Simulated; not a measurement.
TaC: energy along a strain

TaC, Fm-3m, a = 4.454 Å (as given, not relaxed at this level: -3.2 GPa). The program: PBEsol, PAW, 420 eV, Γ-centred 18×18×18 mesh on 2 atoms, Gaussian smearing 0.15 eV; no spin polarisation. Cell vectors (Å): 0.000 2.227 2.227; 2.227 0.000 2.227; 2.227 2.227 0.000. The cell is strained by x per cent times the pattern (0 0 0 0 0 1) in the order xx yy zz yz xz xy (engineering shears), with fractional coordinates held. y is the free energy over the start, V0 = 11.045 Å³/atom. Symmetry makes y even in x. Points with a strain past 8.5 % were computed too (4) and aren't used here.

```tsv
x (%)	y (meV/atom)
-7.50	33.96
0.00	0.00
1.87	2.03
3.75	?
5.62	18.82
```

Question: Fit y = c2 x² + c4 x⁴ to the other rows, get the stiffness along the pattern, and predict the missing energy.

Answer: Least squares on the rows shown. y = 0.58539 x² + 0.00032652 x⁴. The clamped-ion stiffness p·C·p = 2 × 5.854 eV × 160.2 / 11.045 Å³ = 170 GPa, which is C66 in these axes (C44 of the cubic crystal) (second derivative at the start, which stands under stress). At x = 3.75 the fit asked for gives 8.30 meV/atom. The run gave 8.25 meV/atom, so the fit is 0.05 meV/atom too high, a small miss on the scale of the series.

Spin–orbit coupling is left out, which can shift energies with elements as heavy as these.

Cost: 9 runs of about 4.3 core-minutes in all, on AMD EPYC (Zen 3) (shared hosts).